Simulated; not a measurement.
# Response properties of NaCoO₂ (R-3m)

The conventional cell has a = 2.890 Å, b = 2.890 Å, c = 15.366 Å, α = 90.00°, β = 90.00°, γ = 120.00°. Na (atom 1) is surrounded by 6 O at 2.31 Å. Co (atom 2) is surrounded by 6 O at 1.93 Å. Around O (atom 3) lie 3 Co at 1.93 Å.

The structure is one entry of a database and needn't be the stable phase. The program runs use the cell relaxed by PAW under their functional.

Task: How stiff is it? (PBEsol, all-electron LAPW, scalar-relativistic; a = 2.890, c = 15.366 Å; k mesh 8×8×8, strains of ±0.008, fixed occupations, basis error target 0.5 meV/atom)

Result: Elastic moduli (Hill averages, relaxed ions; θ_D from sound speeds over directions): B = 151 GPa, G = 93.0 GPa, C11 = 334 GPa, C33 = 227 GPa, C44 = 75.6 GPa, ν = 0.245, θ_D = 663 K.

Task: How does it vibrate? (PBEsol, all-electron LAPW, scalar-relativistic; a = 2.890, c = 15.366 Å; k mesh 8×8×8, fixed occupations, basis error target 0.5 meV/atom; q mesh 1×1×1)

Result: Harmonic phonons by finite displacements (no LO-TO term; negative means unstable): highest mode = 575 cm⁻¹, lowest optical at Γ = 197 cm⁻¹.

Task: How does it screen a field? (PBEsol, PAW on the program's default frozen-core files (fitted under PBE), scalar-relativistic; a = 2.890, c = 15.366 Å; k mesh 8×8×8, fixed occupations, cutoff 420 eV)

Result: Dielectric response and Born charges by linear response (direction means): ε∞ = 8.06, largest |Z*| = 1.97 e, ε₀ = 11.0.

Caveats: zone-boundary modes aren't tested (phonons, field response); frozen-core PAW files fitted under PBE, their cores solved anew for the functional of the run (field response); semilocal gaps are low, so ε∞ comes out large.

Wall time of the runs, where recorded: PBEsol phonon run (2 runs), 2.2 to 4.7 min each on one thread of Intel Xeon 6975P-C (Granite Rapids); PBEsol elastic-constant run (4 atoms), 11 min on 2 threads of Intel Xeon Platinum 8488C (Sapphire Rapids). Launch command of the longest: `dft run input.yaml --threads 2 --pin off --max-ram 5120MiB --backend cpu --events-out ev --progress --plain --runs-dir out`. The times give a sense of scale, and aren't a controlled comparison. The hosts were shared with other jobs. The program was a development build.
